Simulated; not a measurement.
# LuBi (Fm-3m): further runs

One crystal, LuBi, is run at these levels: PBE, PBE+D3(BJ), PBE+D3(BJ)-ATM, PBE+D4; tasks: relaxation of cell and atoms.

Program: an electronic-structure code. These are calculated values, not measurements. Logs are shortened: lines on timing, memory, paths and dates and some standing lists are left out, and cuts for length are marked.

### Step 1. The crystal as given

The structure is cubic, space group Fm-3m (No. 225). Conventional cell: a = 6.204 Å, b = 6.204 Å, c = 6.204 Å, α = 90.00°, β = 90.00°, γ = 90.00°. Bi (site symmetry m-3m) is surrounded by 6 Lu at 3.10 Å. Around Lu (site symmetry m-3m) lie 6 Bi at 3.10 Å.

The cell comes from a database or a generator and needn't be the stable form of this composition.

### Step 2. Relaxation of cell and atoms, PBE

input.yaml reads:

```yaml
crystal:
  lattice:
    - [0.0, 3.1019669897, 3.1019669897]
    - [3.1019669897, 0.0, 3.1019669897]
    - [3.1019669897, 3.1019669897, 0.0]
  atoms:
    - { symbol: Bi, position: [0.0, 0.0, 0.0] }
    - { symbol: Lu, position: [0.5, 0.5, 0.5] }
hamiltonian:
  xc: pbe
  pseudopotentials: { kind: paw }
kpoints:
  mp_grid: { grid: [8, 8, 8] }
scf:
  occupations: { method: fermi_dirac, width: 0.05 }
output:
  forces: true
  stress: true
  eigenvalues: true
relax:
  f_tol: 0.01
  max_steps: 40
  cell: { stress_tol: 0.05 }
```

Potentials or basis: built-in PAW.

Launch:

```
> dft run input.yaml --threads 2 --pin off --max-ram 5632MiB --backend cpu --events-out ev --progress --plain --runs-dir out
```

Log:

```text
Warning: RAYON_NUM_THREADS=2 ignored (pool sized by the plan → 2); use --threads N
Engine: dft, aarch64-unknown-linux-gnu
Pseudopotentials: kind: paw
Pseudopotential: Bi, paw, valence charge 15, recommended cutoff 420 eV (normal), Bi.paw
Pseudopotential: Lu, paw, valence charge 25, recommended cutoff 420 eV (normal), Lu.paw
Functional definition: PBE
  parameter kappa = 0.804
  parameter beta = 0.06672455060314922
  exchange = pbe_x(kappa = kappa, mu = beta*pi^2/3)
  correlation = pbe_c(beta = beta)
Crystal: 2 atoms, lattice volume = 59.695 Å³
Basis set: ecut = 420 eV, 1211 PW (Γ), exchange–correlation on 60×60×60 points (8 copies of the dense FFT grid, shifted against one another)
Bands: 24, of which v1, the nominal top of the filled ones, is band 20 counted from 1 (19 counted from 0)
Symmetry: 48 space group operations
Space group: Fm-3m (ITA 225), of the structure as read, at distance tolerance 3.9e-5 Å
k-points: 29 of 512
Non-local potential: Bi, projectors of the file, l = 0: 2, l = 1: 2, l = 2: 2, l = 3: 2
Non-local potential: Lu, projectors of the file, l = 0: 3, l = 1: 2, l = 2: 2, l = 3: 3
PAW form: soft (Blöchl's): semilocal exchange-correlation on the pseudo side does not see the compensation charge
PAW one-centre angular grid: Bi, 590 points (default); XC on 64 Gauss nodes
PAW one-centre angular grid: Lu, 590 points (default); XC on 64 Gauss nodes
Initial density: superposition of atomic densities (neutral atoms: chi_scale 0, normalization atom), corrected by the library's trained network
Initial wavefunctions: pseudopotential atomic-orbital guess
Functional: x = pbe(κ = 0.804, μ = 0.2195149727645171), c = pbe(β = 0.06672455060314922)
SCF iter   1: F=—  HF=-27130.403128 eV  |F-HF|=—  |Δ(HF+E_count)|=         —  Δρ=1.21e-3  dr2=8.63e-4  ethr=1.77e-3  ⟨swp⟩=5.2  Hψ=3321  notcnv=0
preconditioner: auto → none  [insulator: Δε(μ)=0.223 eV  Ē_g=15.731 eV  σ=0.050 eV  W_gap=0.66  n_scr=14 (ndim 8)  ℏωp=29.6 eV  f_vac=0.000  D(μ)=0.44/eV (n_scr^D=0)  ε∞_Penn≈4.5]
SCF iter   2: F=—  HF=-27130.400454 eV  |F-HF|=—  |Δ(HF+E_count)|=   2.67e-3  Δρ=5.33e-4  dr2=1.32e-4  ethr=2.16e-6  ⟨swp⟩=3.2  Hψ=2130  notcnv=0
SCF iter   3: F=—  HF=-27130.400516 eV  |F-HF|=—  |Δ(HF+E_count)|=   6.28e-5  Δρ=3.10e-4  dr2=2.79e-5  ethr=3.29e-7  ⟨swp⟩=2.1  Hψ=1298  notcnv=0
SCF iter   4: F=—  HF=-27130.400541 eV  |F-HF|=—  |Δ(HF+E_count)|=   2.45e-5  Δρ=1.16e-4  dr2=6.38e-6  ethr=6.98e-8  ⟨swp⟩=3.1  Hψ=1587  notcnv=0
SCF iter   5: F=—  HF=-27130.400541 eV  |F-HF|=—  |Δ(HF+E_count)|=   4.21e-7  Δρ=5.27e-5  dr2=1.53e-6  ethr=1.59e-8  ⟨swp⟩=2.2  Hψ=1288  notcnv=0
SCF iter   6: F=—  HF=-27130.400542 eV  |F-HF|=—  |Δ(HF+E_count)|=   4.68e-7  Δρ=1.17e-5  dr2=5.72e-8  ethr=2.50e-10  ⟨swp⟩=7.7  Hψ=5260  notcnv=0
SCF iter   7: F=-27130.400542 eV  HF=-27130.400542 eV  |F-HF|=1.22e-8  |Δ(HF+E_count)|=   6.51e-9  Δρ=1.53e-6  dr2=1.41e-9  ethr=1.43e-10  ⟨swp⟩=6.3  Hψ=3610  notcnv=0
SCF 1 converged in 7 iterations: F = -27130.400542 eV  dr2 = 1.41e-9
relax step   1: F+E_penalty+E_count = -27130.40054183 eV  Δ(F+E_penalty+E_count) = +0.000e0 eV  max|allowed force component| = 2.056e-28 eV/Å  Δτ_max = 0.0000 Å  P = +0.902 GPa  Ω = 59.695 Å³  (7 SCF iters, dr2 threshold 1.00e-7 eV, accepted)
Crystal: 2 atoms, lattice volume = 61.253 Å³
Basis set: ecut = 420 eV, 1243 PW (Γ), exchange–correlation on 60×60×60 points (8 copies of the dense FFT grid, shifted against one another)
Initial density: handed on by an earlier stage of this run
Initial wavefunctions: those handed on with the density
iter 1 solved again at ethr=6.88e-6 eV; its pass at ethr=3.10e-3 eV (dr2=2.75e-3 eV) is discarded
SCF iter   1: F=—  HF=-27130.402783 eV  |F-HF|=—  |Δ(HF+E_count)|=         —  Δρ=1.40e-3  dr2=2.84e-3  ethr=6.88e-6  ⟨swp⟩=2.5  Hψ=5070  notcnv=0
preconditioner: auto → none  [insulator: Δε(μ)=0.269 eV  Ē_g=15.729 eV  σ=0.050 eV  W_gap=0.69  n_scr=14 (ndim 8)  ℏωp=29.2 eV  f_vac=0.000  D(μ)=0.40/eV (n_scr^D=0)  ε∞_Penn≈4.5]
SCF iter   2: F=—  HF=-27130.401836 eV  |F-HF|=—  |Δ(HF+E_count)|=   9.47e-4  Δρ=5.98e-4  dr2=2.37e-4  ethr=6.88e-6  ⟨swp⟩=2.4  Hψ=1237  notcnv=0
SCF iter   3: F=—  HF=-27130.401763 eV  |F-HF|=—  |Δ(HF+E_count)|=   7.37e-5  Δρ=2.05e-4  dr2=2.21e-5  ethr=5.92e-7  ⟨swp⟩=3.3  Hψ=1785  notcnv=0
SCF iter   4: F=—  HF=-27130.401784 eV  |F-HF|=—  |Δ(HF+E_count)|=   2.11e-5  Δρ=1.39e-4  dr2=6.77e-6  ethr=5.52e-8  ⟨swp⟩=3.0  Hψ=1480  notcnv=0
SCF iter   5: F=—  HF=-27130.401783 eV  |F-HF|=—  |Δ(HF+E_count)|=   5.08e-7  Δρ=2.37e-5  dr2=2.54e-7  ethr=1.69e-8  ⟨swp⟩=3.2  Hψ=1722  notcnv=0
SCF iter   6: F=-27130.401783 eV  HF=-27130.401783 eV  |F-HF|=4.86e-9  |Δ(HF+E_count)|=   1.09e-7  Δρ=4.44e-6  dr2=6.05e-9  ethr=5.00e-10  ⟨swp⟩=8.4  Hψ=4390  notcnv=0
SCF 2 converged in 6 iterations: F = -27130.401783 eV  dr2 = 6.05e-9
relax step   2: F+E_penalty+E_count = -27130.40178344 eV  Δ(F+E_penalty+E_count) = -1.242e-3 eV  max|allowed force component| = 3.839e-29 eV/Å  Δτ_max = 0.0000 Å  P = -0.542 GPa  Ω = 61.253 Å³  energy of the carried Pulay correction = -3.526e-4 eV  (6 SCF iters, dr2 threshold 2.00e-7 eV, accepted)
Crystal: 2 atoms, lattice volume = 60.659 Å³
iter 1 solved again at ethr=7.09e-7 eV; its pass at ethr=3.10e-3 eV (dr2=2.84e-4 eV) is discarded
SCF iter   1: F=—  HF=-27130.403087 eV  |F-HF|=—  |Δ(HF+E_count)|=         —  Δρ=5.27e-4  dr2=4.03e-4  ethr=7.09e-7  ⟨swp⟩=3.0  Hψ=4798  notcnv=0
preconditioner: auto → none  [insulator: Δε(μ)=0.233 eV  Ē_g=15.728 eV  σ=0.050 eV  W_gap=0.66  n_scr=14 (ndim 8)  ℏωp=29.4 eV  f_vac=0.000  D(μ)=0.42/eV (n_scr^D=0)  ε∞_Penn≈4.5]
SCF iter   2: F=—  HF=-27130.402960 eV  |F-HF|=—  |Δ(HF+E_count)|=   1.27e-4  Δρ=2.57e-4  dr2=4.17e-5  ethr=7.09e-7  ⟨swp⟩=2.0  Hψ=1234  notcnv=0
SCF iter   3: F=—  HF=-27130.402956 eV  |F-HF|=—  |Δ(HF+E_count)|=   4.10e-6  Δρ=7.91e-5  dr2=3.52e-6  ethr=1.04e-7  ⟨swp⟩=2.9  Hψ=1692  notcnv=0
SCF iter   4: F=—  HF=-27130.402955 eV  |F-HF|=—  |Δ(HF+E_count)|=   5.95e-7  Δρ=5.47e-5  dr2=1.00e-6  ethr=8.80e-9  ⟨swp⟩=2.3  Hψ=1367  notcnv=0
SCF iter   5: F=-27130.402955 eV  HF=-27130.402955 eV  |F-HF|=1.73e-8  |Δ(HF+E_count)|=   7.93e-8  Δρ=1.75e-5  dr2=1.10e-7  ethr=5.00e-10  ⟨swp⟩=6.8  Hψ=4737  notcnv=0
SCF 3 converged in 5 iterations: F = -27130.402955 eV  dr2 = 1.10e-7
relax step   3: F+E_penalty+E_count = -27130.40295533 eV  Δ(F+E_penalty+E_count) = -1.172e-3 eV  max|allowed force component| = 2.282e-28 eV/Å  Δτ_max = 0.0000 Å  P = -0.014 GPa  Ω = 60.659 Å³  energy of the carried Pulay correction = -2.192e-4 eV  (5 SCF iters, dr2 threshold 2.00e-7 eV, accepted)
Initial wavefunctions: pseudopotential atomic-orbital guess (no wavefunctions were taken with the density)
iter 1 solved again at ethr=2.14e-8 eV; its pass at ethr=3.10e-3 eV (dr2=8.56e-6 eV) is discarded
SCF iter   1: F=—  HF=-27130.403164 eV  |F-HF|=—  |Δ(HF+E_count)|=         —  Δρ=2.77e-5  dr2=1.27e-7  ethr=2.14e-8  ⟨swp⟩=6.0  Hψ=6774  notcnv=0
preconditioner: auto → none  [insulator: Δε(μ)=0.240 eV  Ē_g=15.732 eV  σ=0.050 eV  W_gap=0.67  n_scr=14 (ndim 8)  ℏωp=29.4 eV  f_vac=0.000  D(μ)=0.42/eV (n_scr^D=0)  ε∞_Penn≈4.5]
SCF iter   2: F=—  HF=-27130.403172 eV  |F-HF|=—  |Δ(HF+E_count)|=   8.49e-6  Δρ=1.44e-5  dr2=5.65e-8  ethr=3.18e-10  ⟨swp⟩=3.2  Hψ=1765  notcnv=0
SCF iter   3: F=—  HF=-27130.403173 eV  |F-HF|=—  |Δ(HF+E_count)|=   1.41e-7  Δρ=9.64e-6  dr2=1.69e-8  ethr=1.41e-10  ⟨swp⟩=2.3  Hψ=1333  notcnv=0
SCF iter   4: F=—  HF=-27130.403173 eV  |F-HF|=—  |Δ(HF+E_count)|=   1.17e-7  Δρ=3.20e-6  dr2=1.83e-9  ethr=4.23e-11  ⟨swp⟩=2.0  Hψ=1173  notcnv=0
SCF iter   5: F=—  HF=-27130.403173 eV  |F-HF|=—  |Δ(HF+E_count)|=   1.50e-8  Δρ=7.19e-7  dr2=1.24e-10  ethr=4.57e-12  ⟨swp⟩=2.0  Hψ=1105  notcnv=0
SCF iter   6: F=-27130.403173 eV  HF=-27130.403173 eV  |F-HF|=1.09e-11  |Δ(HF+E_count)|=  6.51e-10  Δρ=1.38e-7  dr2=4.96e-12  ethr=1.00e-12  ⟨swp⟩=8.3  Hψ=5575  notcnv=0
SCF 4 converged in 6 iterations: F = -27130.403173 eV  dr2 = 4.96e-12
relax step   4: F+E_penalty+E_count = -27130.40317270 eV  Δ(F+E_penalty+E_count) = -2.174e-4 eV  max|allowed force component| = 2.493e-28 eV/Å  Δτ_max = 0.0000 Å  P = -0.012 GPa  Ω = 60.659 Å³  stress off target by 1.23e-2 GPa  SCF on the basis re-selected at this cell (its energy is not comparable with the rows above)  (6 SCF iters)
basis re-selected at this cell: Δ(F+E_penalty+E_count) = -2.174e-4 eV, ΔP = +0.002 GPa vs the last step (what re-selecting the basis moved, of the pressure what is left beyond the Pulay correction that the steps carried, after the strain that the cell walked since its last selection, with what the two solves' SCF thresholds leave and, on support functions, any second-order correction that the steps lacked; it is no measure of the basis error at this ecutwfc). This SCF's stress stands 1.23e-2 GPa from its target on what of the cell is left free (relax.cell.stress_tol is 5.00e-2 GPa) and its largest allowed force component is 2.49e-28 eV/Å (relax.f_tol is 1.00e-2 eV/Å): within both
SCF converged after 6 iterations
Free energy (F): -27130.403173 eV
Harris-Foulkes:  -27130.403173 eV  (|F-HF|=1.09e-11)
Internal energy: -27130.399754 eV  (E = F + TS)
E sigma→0 (E₀):  -27130.401464 eV
Entropy (-TS):   -0.003418 eV (-1.709 meV/atom)
Fermi energy:    12.525084 eV
--- Per-component energies (eV) ---
  E_band       = -114.899241
  E_kinetic    = 721.527818
  E_local      = -8638.628912  (includes V_loc(G=0)·N_el)
  E_nonlocal   = 1133.610800
  E_hartree    = 3501.684622
  E_xc         = -368.813512
  E_vxc        = -402.054831  (∫ρ·V_xc dr)
  E_paw        = -18037.691414  (= ΣΔE_a)
  E_vpaw       = 67.277030  (= ΣTr[D̂ρ^β])
  E_aug_tail   = -0.000403  (compensation charges beyond the density's cutoff)
  E_ewald      = -5442.088754
  E_smearing   = -0.003418  (= −TS)
  E_closure    = -0.000000  (closes the sum)
  Σ components = -27130.403173   (vs F -27130.403173, Δ=0.00e0)
--- Forces (eV/Å), atoms counted from 1 ---
  atom   1  Bi    -0.00000000     0.00000000    -0.00000000
  atom   2  Lu     0.00000000    -0.00000000    -0.00000000
  max |Σ_I F_I| component: 4.44e-28 eV/Å
--- Stress (GPa, compression-positive) ---
       -0.012317      -0.000000      -0.000000
       -0.000000      -0.012317      -0.000000
       -0.000000      -0.000000      -0.012317
  P = ⅓ Tr σ = -0.0123 GPa (-0.123 kbar)
--- Band table (eV; the first three rows and the last of 29) ---
  k-point 0: bands = ["-44.4564", "-15.1099", "-15.1099", "-15.1099", "-9.6205", "-9.6205", "-9.5644", "-9.5644", "-9.5644", "0.9365", "6.7940", "6.7940", "6.7940", "6.7993", "6.8233", "6.8233", "6.8233", "13.3513", "13.3513", "13.3513", "13.6759", "13.6759", "13.6759", "14.3767"]
  k-point 1: bands = ["-44.4562", "-15.1167", "-15.1124", "-15.1124", "-9.6158", "-9.6158", "-9.5632", "-9.5626", "-9.5626", "1.0792", "6.7935", "6.7978", "6.7978", "6.8008", "6.8215", "6.8215", "6.8234", "11.5080", "12.4442", "12.4442", "13.8372", "13.9404", "13.9404", "15.4662"]
  k-point 2: bands = ["-44.4560", "-15.1330", "-15.1183", "-15.1183", "-9.6045", "-9.6045", "-9.5605", "-9.5584", "-9.5584", "1.4637", "6.7951", "6.8045", "6.8073", "6.8073", "6.8173", "6.8173", "6.8237", "9.6256", "11.5143", "11.5143", "13.9629", "14.3905", "14.3905", "17.0211"]
  k-point 28: bands = ["-44.4554", "-15.1355", "-15.1355", "-15.1344", "-9.6196", "-9.5946", "-9.5567", "-9.5567", "-9.5436", "2.1827", "6.8034", "6.8086", "6.8086", "6.8133", "6.8157", "6.8157", "6.8298", "9.7708", "9.7708", "9.8068", "14.6452", "14.8323", "14.8323", "16.0491"]
--- Relaxed structure (3 steps of the walk, 3 accepted, 1 SCFs on fresh bases) ---
  F+E_penalty+E_count = -27130.40317270 eV   max|allowed force component| = 2.493e-28 eV/Å   (the final SCF, on the basis selected at the relaxed cell)
  cell:  # Å, volume = 60.6592 Å³
    - [-6.623983642764267e-34, 3.118570765900137, 3.118570765900137]
    - [3.118570765900137, -5.6049092361851485e-34, 3.118570765900137]
    - [3.118570765900137, 3.118570765900137, 2.038148813158236e-34]
  atoms:
    - { symbol: Bi, position: [-3.311326782059714e-34, 2.4834950865440733e-34, 4.13915847755491e-35] }
    - { symbol: Lu, position: [0.49999999999999994, 0.49999999999999994, 0.49999999999999994] }
```

Run time: 5.3 s. Hardware: 2 threads of Arm Neoverse V2, shared host; peak memory 0.37 GiB.

What came out:

| Property | Result |
| --- | --- |
| Free energy | -27130.4032 eV |
| Relaxed volume | 30.33 Å³/atom |
| Relaxed cell | a = 4.410 Å, b = 4.410 Å, c = 4.410 Å, α = 60.00°, β = 60.00°, γ = 60.00° |
| Space group after relaxing (to 0.05 Å) | Fm-3m (No. 225) |
| Energy gained by relaxing | 1.3 meV/atom |
| Ionic steps | 4 |
| Pressure after relaxing | 0.0 GPa |
| Band gap on the k mesh | none (metal or under the smearing width) |

Step by step:
| step | energy change (eV) | largest force (eV/Å) | volume (Å³) |
| --- | --- | --- | --- |
| 1 | 0.0000 | 0.0000 | 59.70 |
| 2 | -0.0012 | 0.0000 | 61.25 |
| 3 | -0.0024 | 0.0000 | 60.66 |
| 4 | -0.0026 | 0.0000 | 60.66 |

Final structure:
```yaml
crystal:
  lattice:
    - [0.00000, 3.11857, 3.11857]
    - [3.11857, 0.00000, 3.11857]
    - [3.11857, 3.11857, 0.00000]
  atoms:
    - { symbol: Bi, position: [0.00000, 0.00000, 0.00000] }
    - { symbol: Lu, position: [0.50000, 0.50000, 0.50000] }
```

Caveat: the plane-wave basis is chosen anew once the cell has moved, so the energies of steps on either side of that aren't comparable; spin-orbit coupling is left out, which moves the levels of the heavy elements.

### Step 3. Relaxation of cell and atoms, PBE+D3(BJ)

Changes to input.yaml since step 2:

```diff
@@ -11,2 +11,3 @@
   pseudopotentials: { kind: paw }
+  dispersion: d3bj
 kpoints:
```

Potentials or basis: built-in PAW.

Launch:

```
> dft run input.yaml --threads 2 --pin off --max-ram 5632MiB --backend cpu --events-out ev --progress --plain --runs-dir out
```

Wall time 5.2 s (2 threads of Arm Neoverse V2, shared host); peak memory 0.37 GiB.

It converged, with:

- Free energy: -27131.2812 eV
- Relaxed volume: 29.12 Å³/atom
- Relaxed cell: a = 4.351 Å, b = 4.351 Å, c = 4.351 Å, α = 60.00°, β = 60.00°, γ = 60.00°
- Space group after relaxing (to 0.05 Å): Fm-3m (No. 225)
- Energy gained by relaxing: 3.5 meV/atom
- Ionic steps: 4
- Pressure after relaxing: 0.0 GPa
- Band gap on the k mesh: none (metal or under the smearing width)

Step by step:
```
step  energy change (eV)  largest force (eV/Å)  volume (Å³)
   1              0.0000                0.0000        59.70
   2             -0.0044                0.0000        57.22
   3             -0.0073                0.0000        58.23
   4             -0.0070                0.0000        58.23
```

Final structure:
```yaml
crystal:
  lattice:
    - [0.00000, 3.07644, 3.07644]
    - [3.07644, 0.00000, 3.07644]
    - [3.07644, 3.07644, 0.00000]
  atoms:
    - { symbol: Bi, position: [0.00000, 0.00000, 0.00000] }
    - { symbol: Lu, position: [0.50000, 0.50000, 0.50000] }
```

Levels at points of the mesh, in eV from the Fermi level:
```csv
k point,band 17,band 18,band 19,band 20,band 21,band 22,band 23,band 24
"(0.00, 0.00, 0.00)",-5.60,0.91,0.91,0.91,1.14,1.14,1.14,1.96
"(0.00, 0.00, -0.50)",-5.58,-5.01,-1.89,-1.89,2.70,2.87,2.87,2.96
"(0.00, -0.50, -0.50)",-5.61,-3.47,-0.97,-0.97,-0.48,1.44,2.82,3.64
```

Caveat: the plane-wave basis is chosen anew once the cell has moved, so the energies of steps on either side of that aren't comparable; spin-orbit coupling is left out, which moves the levels of the heavy elements; pairwise dispersion overbinds metals, which lowers pressure and volume.

### Step 4. Relaxation of cell and atoms, PBE+D3(BJ)-ATM

Changes to input.yaml since step 3:

```diff
@@ -11,3 +11,3 @@
   pseudopotentials: { kind: paw }
-  dispersion: d3bj
+  dispersion: d3bjatm
 kpoints:
@@ -20,2 +20,6 @@
   eigenvalues: true
+  write_density: true
+  write_potential: true
+  elf: true
+  volumetric_format: npy
 relax:
```

Launch:

```
> dft run input.yaml --threads 2 --pin off --max-ram 5632MiB --backend cpu --events-out ev --progress --plain --runs-dir out
```

Wall time 5.7 s (2 threads of Arm Neoverse V2, shared host); peak memory 0.37 GiB.

The run converged. Its results:

| Quantity | Value |
| --- | --- |
| Free energy | -27131.2225 eV |
| Relaxed volume | 29.26 Å³/atom |
| Relaxed cell | a = 4.358 Å, b = 4.358 Å, c = 4.358 Å, α = 60.00°, β = 60.00°, γ = 60.00° |
| Space group after relaxing (to 0.05 Å) | Fm-3m (No. 225) |
| Energy gained by relaxing | 2.2 meV/atom |
| Ionic steps | 4 |
| Pressure after relaxing | 0.0 GPa |
| Band gap on the k mesh | none (metal or under the smearing width) |

Step by step:
```csv
step,energy change (eV),largest force (eV/Å),volume (Å³)
1,0.0000,0.0000,59.70
2,-0.0029,0.0000,57.70
3,-0.0048,0.0000,58.52
4,-0.0045,0.0000,58.52
```

Final structure:
```
Bi Lu
1.0
     0.00000    3.08145    3.08145
     3.08145    0.00000    3.08145
     3.08145    3.08145    0.00000
Bi Lu
1 1
Direct
  0.00000 0.00000 0.00000
  0.50000 0.50000 0.50000
```

Levels at points of the mesh, in eV from the Fermi level:
| k point | band 17 | band 18 | band 19 | band 20 | band 21 | band 22 | band 23 | band 24 |
| --- | --- | --- | --- | --- | --- | --- | --- | --- |
| (0.00, 0.00, 0.00) | -5.61 | 0.90 | 0.90 | 0.90 | 1.14 | 1.14 | 1.14 | 1.95 |
| (0.00, 0.00, -0.50) | -5.60 | -4.99 | -1.88 | -1.88 | 2.69 | 2.86 | 2.86 | 2.95 |
| (0.00, -0.50, -0.50) | -5.62 | -3.46 | -0.97 | -0.97 | -0.46 | 1.41 | 2.81 | 3.63 |

Caveat: the plane-wave basis is chosen anew once the cell has moved, so the energies of steps on either side of that aren't comparable; spin-orbit coupling is left out, which moves the levels of the heavy elements; pairwise dispersion overbinds metals, which lowers pressure and volume.

[end of part 1 of 2]
